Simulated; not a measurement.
# WO3 (P4/nmm): settings compared

Aim: see how the results for WO3 move with the level of theory and the settings. Levels: LDA, PBE. Tasks: band structure.

Program: an electronic-structure code. These are calculated values, not measurements. Logs are shortened: lines on timing, memory, paths and dates and some standing lists are left out, and cuts for length are marked.

## 1. The structure

Symmetry: P4/nmm, No. 129, tetragonal system. Conventional cell: a = 5.303 Å, b = 5.303 Å, c = 3.935 Å, α = 90.00°, β = 90.00°, γ = 90.00°. Around W (site symmetry 4mm) lie 5 O at 1.73 to 1.89 Å. O (site symmetry 4mm) has 1 W at 1.73 Å as nearest neighbours. Around O (site symmetry 2/m) lie 2 W at 1.89 Å.

## 2. Band structure, LDA

Contents of input.yaml:

```yaml
crystal:
  lattice:
    - [5.3031, 0.0, 0.0]
    - [0.0, 5.3031, 0.0]
    - [0.0, 0.0, 3.9348]
  atoms:
    - { symbol: W, position: [0.0, 0.5, 0.0664] }
    - { symbol: W, position: [0.5, 0.0, 0.9336] }
    - { symbol: O, position: [0.0, 0.5, 0.506] }
    - { symbol: O, position: [0.5, 0.0, 0.494] }
    - { symbol: O, position: [0.25, 0.25, 0.0] }
    - { symbol: O, position: [0.75, 0.25, 0.0] }
    - { symbol: O, position: [0.75, 0.75, 0.0] }
    - { symbol: O, position: [0.25, 0.75, 0.0] }
hamiltonian:
  xc: lda
  pseudopotentials: { kind: paw }
kpoints:
  mp_grid: { grid: [4, 4, 5] }
  band_path:
    path:
      - [[0.0, 0.0, 0.0], [0.0, 0.5, 0.0], [0.5, 0.5, 0.0], [0.0, 0.0, 0.0], [0.0, 0.0, 0.5], [0.0, 0.5, 0.5], [0.5, 0.5, 0.5], [0.0, 0.0, 0.5]]
      - [[0.0, 0.5, 0.0], [0.0, 0.5, 0.5]]
      - [[0.5, 0.5, 0.0], [0.5, 0.5, 0.5]]
    npoints: 10
scf:
  occupations: { method: fermi_dirac, width: 0.05 }
  n_extra_bands: 20
output:
  forces: true
  stress: true
  eigenvalues: true
  fatbands: false
```

Potentials or basis: built-in PAW.

Started as:

```bash
$ dft run input.yaml --threads 4 --pin off --max-ram 11264MiB --backend cpu --events-out ev --progress --plain --runs-dir out
```

Log:

```text
Warning: RAYON_NUM_THREADS=4 ignored (pool sized by the plan → 4); use --threads N
scf.n_extra_bands = 20 over 32 filled bands (N_el = 64.0): the run solves 52 bands
Engine: dft, aarch64-unknown-linux-gnu
Pseudopotentials: kind: paw
Pseudopotential: W, paw, valence charge 14, recommended cutoff 420 eV (normal), W.paw
Pseudopotential: O, paw, valence charge 6, recommended cutoff 420 eV (normal), O.paw
Functional definition: SPW92
  exchange = slater_x
  correlation = pw_c
Crystal: 8 atoms, lattice volume = 110.658 Å³
Basis set: ecut = 420 eV, 2141 PW (Γ)
Bands: 52, of which v1, the nominal top of the filled ones, is band 32 counted from 1 (31 counted from 0)
Symmetry: 16 space group operations
Space group: P4/nmm (ITA 129), of the structure as read, at distance tolerance 4.8e-5 Å
k-points: 18 of 80
Non-local potential: W, projectors of the file, l = 0: 3, l = 1: 2, l = 2: 2, l = 3: 1
Non-local potential: O, projectors of the file, l = 0: 2, l = 1: 2, l = 2: 1
PAW form: soft (Blöchl's): semilocal exchange-correlation on the pseudo side does not see the compensation charge
PAW frozen core: W, regenerated for the run's functional, and the local potential with it (the file was generated under x = pbe(κ = 0.804, μ = 0.2195149727645171), c = pbe(β = 0.06672455060314922))
PAW frozen core: O, regenerated for the run's functional, and the local potential with it (the file was generated under x = pbe(κ = 0.804, μ = 0.2195149727645171), c = pbe(β = 0.06672455060314922))
PAW one-centre angular grid: W, 590 points (default); XC on 64 Gauss nodes
PAW one-centre angular grid: O, 110 points (default); XC on 64 Gauss nodes
Initial density: superposition of atomic densities (neutral atoms: chi_scale 0, normalization atom), corrected by the library's trained network
Initial wavefunctions: pseudopotential atomic-orbital guess
Functional: x = slater, c = lda
SCF iter   1: F=—  HF=-23593.503090 eV  |F-HF|=—  |Δ(HF+E_count)|=         —  Δρ=1.95e-2  dr2=4.14e-1  ethr=1.77e-3  ⟨swp⟩=6.0  Hψ=4093  notcnv=0  defer=42
preconditioner: auto → Resta (q_TF=auto, 2.490 Å⁻¹)  ε∞=3.3  [insulator: Δε(μ)=0.214 eV  Ē_g=15.959 eV  σ=0.050 eV  W_gap=0.79  n_scr=30 (ndim 8)  ℏωp=24.5 eV  f_vac=0.199  D(μ)=0.44/eV (n_scr^D=0)  ε∞_Penn≈3.3]
SCF iter   2: F=—  HF=-23593.436347 eV  |F-HF|=—  |Δ(HF+E_count)|=   6.67e-2  Δρ=9.68e-3  dr2=8.69e-2  ethr=6.47e-4  ⟨swp⟩=2.4  Hψ=1493  notcnv=0  defer=222
SCF iter   3: F=—  HF=-23593.417419 eV  |F-HF|=—  |Δ(HF+E_count)|=   1.89e-2  Δρ=2.33e-3  dr2=3.67e-3  ethr=1.36e-4  ⟨swp⟩=2.0  Hψ=1178  notcnv=0  defer=223
SCF iter   4: F=—  HF=-23593.416721 eV  |F-HF|=—  |Δ(HF+E_count)|=   6.98e-4  Δρ=1.31e-3  dr2=1.72e-3  ethr=5.74e-6  ⟨swp⟩=2.1  Hψ=1204  notcnv=0  defer=223
SCF iter   5: F=—  HF=-23593.416388 eV  |F-HF|=—  |Δ(HF+E_count)|=   3.33e-4  Δρ=2.58e-4  dr2=7.46e-5  ethr=2.69e-6  ⟨swp⟩=2.1  Hψ=1009  notcnv=0  defer=223
SCF iter   6: F=—  HF=-23593.416397 eV  |F-HF|=—  |Δ(HF+E_count)|=   9.08e-6  Δρ=1.16e-4  dr2=2.15e-5  ethr=1.17e-7  ⟨swp⟩=2.1  Hψ=1154  notcnv=0  defer=223
SCF iter   7: F=—  HF=-23593.416395 eV  |F-HF|=—  |Δ(HF+E_count)|=   1.64e-6  Δρ=5.37e-5  dr2=4.13e-6  ethr=3.36e-8  ⟨swp⟩=1.4  Hψ=722  notcnv=0  defer=223
SCF iter   8: F=-23593.416396 eV  HF=-23593.416396 eV  |F-HF|=1.86e-8  |Δ(HF+E_count)|=   2.51e-7  Δρ=6.50e-6  dr2=5.95e-8  ethr=1.56e-10  ⟨swp⟩=9.7  Hψ=5239  notcnv=0
SCF 1 converged in 8 iterations: F = -23593.416396 eV  dr2 = 5.95e-8
NSCF: frozen V_eff on 93 k-points
SCF converged after 8 iterations
Free energy (F): -23593.416396 eV
Harris-Foulkes:  -23593.416396 eV  (|F-HF|=1.86e-8)
Internal energy: -23593.415991 eV  (E = F + TS)
E sigma→0 (E₀):  -23593.416193 eV
Entropy (-TS):   -0.000405 eV (-0.051 meV/atom)
Fermi energy:    6.089698 eV
--- Per-component energies (eV) ---
  E_band       = -721.010780
  E_kinetic    = 1935.375682
  E_local      = -5477.025119  (includes V_loc(G=0)·N_el)
  E_nonlocal   = 306.883985
  E_hartree    = 2009.562907
  E_xc         = -957.211529
  E_vxc        = -1026.766294  (∫ρ·V_xc dr)
  E_paw        = -17500.450679  (= ΣΔE_a)
  E_vpaw       = -478.625380  (= ΣTr[D̂ρ^β])
  E_aug_tail   = 0.015076  (compensation charges beyond the density's cutoff)
  E_ewald      = -3911.714148
  E_core_change = 1.147835  (= ΣΔE_core)
  E_smearing   = -0.000405  (= −TS)
  E_closure    = -0.000000  (closes the sum)
  Σ components = -23593.416396   (vs F -23593.416396, Δ=0.00e0)
--- Forces (eV/Å), atoms counted from 1 ---
  atom   1  W      0.00000000     0.00000000    -0.68704884
  atom   2  W      0.00000000     0.00000000     0.68704884
  atom   3  O      0.00000000     0.00000000     0.74973202
  atom   4  O      0.00000000     0.00000000    -0.74973202
  atom   5  O      0.00000000    -0.00000000     0.00000000
  atom   6  O      0.00000000     0.00000000     0.00000000
  atom   7  O      0.00000000    -0.00000000     0.00000000
  atom   8  O      0.00000000     0.00000000     0.00000000
  max |Σ_I F_I| component: 4.81e-29 eV/Å
--- Stress (GPa, compression-positive) ---
       -3.304659       0.000000       0.000000
        0.000000      -3.304659       0.000000
        0.000000       0.000000       0.453099
  P = ⅓ Tr σ = -2.0521 GPa (-20.521 kbar)
--- Band table (eV; the first three rows and the last of 18) ---
  k-point 0: bands = ["-68.8161", "-68.8156", "-33.2233", "-33.2187", "-33.1347", "-33.1347", "-33.0631", "-33.0631", "-12.4614", "-11.7076", "-11.5868", "-11.4912", "-10.3422", "-10.3422", "-1.4071", "-1.1141", "0.0706", "1.6559", "1.6559", "2.5160", "2.8145", "2.8145", "2.8953", "2.8953", "3.2077", "4.1629", "4.1629", "4.2423", "4.5820", "4.6650", "4.6650", "5.8213", "6.3466", "7.3680", "7.3680", "10.7608", "10.8039", "10.8039", "11.2371", "11.4398", "11.9359", "12.5979", "15.9026", "17.7240", "17.7240", "18.2012", "19.3638", "19.4834", "19.6416", "19.6573", "20.2216", "22.2990"]
  k-point 1: bands = ["-68.8160", "-68.8156", "-33.2394", "-33.2344", "-33.1338", "-33.1338", "-33.0624", "-33.0624", "-12.3338", "-11.5809", "-11.3654", "-11.2703", "-10.3352", "-10.3352", "-1.4063", "-1.1150", "0.1008", "0.9229", "0.9229", "1.1933", "1.7019", "2.6208", "2.6208", "3.0540", "3.0540", "3.8421", "4.4974", "4.5749", "4.5749", "4.6788", "4.6788", "5.8245", "6.3516", "8.2369", "8.2369", "10.9604", "10.9604", "11.2347", "11.4389", "12.0449", "12.8655", "14.3649", "15.2987", "18.0614", "18.0614", "18.1702", "18.1717", "19.9195", "20.0035", "20.0813", "20.6640", "22.1050"]
  k-point 2: bands = ["-68.8159", "-68.8155", "-33.2652", "-33.2597", "-33.1323", "-33.1323", "-33.0611", "-33.0611", "-12.1991", "-11.5713", "-10.7727", "-10.7059", "-10.3239", "-10.3239", "-1.4056", "-1.1452", "-0.6012", "-0.3686", "0.1501", "0.2417", "0.2417", "2.2064", "2.2064", "3.0241", "3.0241", "3.5194", "4.3659", "4.6562", "4.6562", "5.3558", "5.3558", "5.8281", "6.3586", "9.4937", "9.4937", "11.2300", "11.3775", "11.3775", "11.4364", "13.3888", "14.4472", "14.5658", "16.4736", "17.2191", "18.1537", "18.9441", "18.9441", "20.3334", "20.6162", "20.7892", "20.7892", "20.9857"]
  k-point 17: bands = ["-68.8157", "-68.8157", "-33.2624", "-33.2624", "-33.1368", "-33.1368", "-33.0569", "-33.0569", "-11.8602", "-11.8602", "-10.7350", "-10.7350", "-10.3695", "-10.3695", "-1.2891", "-1.2891", "-0.4946", "-0.4946", "0.1737", "0.1737", "2.1656", "2.1656", "2.2567", "2.2567", "3.4278", "3.4278", "3.7543", "3.7543", "3.9870", "3.9870", "5.3304", "5.3304", "9.5295", "9.5295", "9.8809", "9.8809", "11.3605", "11.3605", "12.6769", "12.6769", "15.6365", "15.6365", "16.7904", "16.7904", "17.8409", "17.8409", "18.1231", "18.1231", "20.4787", "20.4787", "20.9061", "20.9061"]
```

Run time: 5.6 s. Hardware: 4 threads of Arm Neoverse V1, shared host; peak memory 0.53 GiB.

What came out:

| Item | Value |
| --- | --- |
| Free energy | -23593.4164 eV |
| Pressure | -2.1 GPa |
| Largest force | 0.750 eV/Å |
| Band gap on the k mesh | 0.52 eV, indirect (least direct gap 0.53 eV) |
| Band gap along the path | 0.52 eV, indirect (least direct gap 0.53 eV) |

Forces on the atoms (eV/Å):
```
W    0.000  0.000 -0.687
W    0.000  0.000  0.687
O    0.000  0.000  0.750
O    0.000  0.000 -0.750
O    0.000  0.000  0.000
O    0.000  0.000  0.000
O    0.000  0.000  0.000
O    0.000  0.000  0.000
```

Levels at the corners of the path, in eV from the valence-band top:
```csv
point,band 30,band 31,band 32,band 33,band 34,band 35
Γ,-1.16,-1.16,-0.01,0.52,1.54,1.54
X,-2.01,-0.82,-0.82,3.12,3.12,3.46
M,-1.65,-1.48,-1.48,1.69,1.69,4.06
Γ,-1.16,-1.16,-0.01,0.52,1.54,1.54
Z,-0.36,-0.36,0.00,0.53,3.87,3.87
R,-0.89,-0.67,-0.67,3.38,3.38,4.52
A,-1.87,-0.39,-0.39,3.90,3.90,4.05
Z,-0.36,-0.36,0.00,0.53,3.87,3.87
X,-2.01,-0.82,-0.82,3.12,3.12,3.46
R,-0.89,-0.67,-0.67,3.38,3.38,4.52
M,-1.65,-1.48,-1.48,1.69,1.69,4.06
A,-1.87,-0.39,-0.39,3.90,3.90,4.05
```

Caveat: the pressure holds a Pulay correction of +0.9 GPa for the finite cutoff; spin-orbit coupling is left out, which moves the levels of the heavy elements; the cell was measured hot, at 1200 K; the PAW data sets come from PBE, with cores solved anew for the run's functional, which leaves a small shift of forces and pressure. As with any semilocal functional, this LDA gap is likely too small.

## 3. Band structure, PBE

input.yaml: that of step 2 with these lines changed.

```diff
@@ -15,3 +15,3 @@
 hamiltonian:
-  xc: lda
+  xc: pbe
   pseudopotentials: { kind: paw }
```

Potentials or basis: built-in PAW.

Started as:

```bash
$ dft run input.yaml --threads 4 --pin off --max-ram 11264MiB --backend cpu --events-out ev --progress --plain --runs-dir out
```

Wall time 5.5 s (4 threads of Arm Neoverse V1, shared host); peak memory 0.54 GiB.

It converged, with:

```yaml
Free_energy: -24176.6780 eV
Pressure: 7.6 GPa
Largest_force: 1.052 eV/Å
Band_gap_on_the_k_mesh: 0.65 eV, indirect (least direct gap 0.65 eV)
Band_gap_along_the_path: 0.65 eV, indirect (least direct gap 0.65 eV)
```

Forces in eV/Å, atoms in the order of the input:
```
W    0.000  0.000 -0.729
W    0.000  0.000  0.729
O    0.000  0.000  1.052
O    0.000  0.000 -1.052
O    0.000  0.000  0.000
O    0.000  0.000  0.000
O    0.000  0.000  0.000
O    0.000  0.000  0.000
```

Stress tensor (GPa, compression positive):
```
 6.42  0.00  0.00
 0.00  6.42  0.00
 0.00  0.00 10.09
```

Levels at the corners of the path, in eV from the valence-band top:
```csv
point,band 28,band 29,band 30,band 31,band 32,band 33,band 34,band 35,band 36,band 37
Γ,-1.58,-1.24,-1.15,-1.15,-0.01,0.65,1.65,1.65,5.00,5.04
X,-2.00,-1.99,-1.99,-0.81,-0.81,3.21,3.21,3.54,3.54,3.58
M,-2.03,-1.64,-1.64,-1.47,-1.47,1.80,1.80,4.12,4.12,5.00
Γ,-1.58,-1.24,-1.15,-1.15,-0.01,0.65,1.65,1.65,5.00,5.04
Z,-1.15,-1.15,-0.37,-0.37,0.00,0.66,3.93,3.93,5.47,5.60
R,-0.98,-0.88,-0.88,-0.67,-0.67,3.47,3.47,4.60,4.60,4.73
A,-2.02,-1.84,-1.84,-0.39,-0.39,3.96,3.96,4.12,4.12,5.70
Z,-1.15,-1.15,-0.37,-0.37,0.00,0.66,3.93,3.93,5.47,5.60
X,-2.00,-1.99,-1.99,-0.81,-0.81,3.21,3.21,3.54,3.54,3.58
R,-0.98,-0.88,-0.88,-0.67,-0.67,3.47,3.47,4.60,4.60,4.73
M,-2.03,-1.64,-1.64,-1.47,-1.47,1.80,1.80,4.12,4.12,5.00
A,-2.02,-1.84,-1.84,-0.39,-0.39,3.96,3.96,4.12,4.12,5.70
```

Caveat: the pressure holds a Pulay correction of +0.7 GPa for the finite cutoff; spin-orbit coupling is left out, which moves the levels of the heavy elements; the cell was measured hot, at 1200 K; forces of over 1 eV/Å show positions far from the minimum, so gaps and moduli don't describe the material at rest.
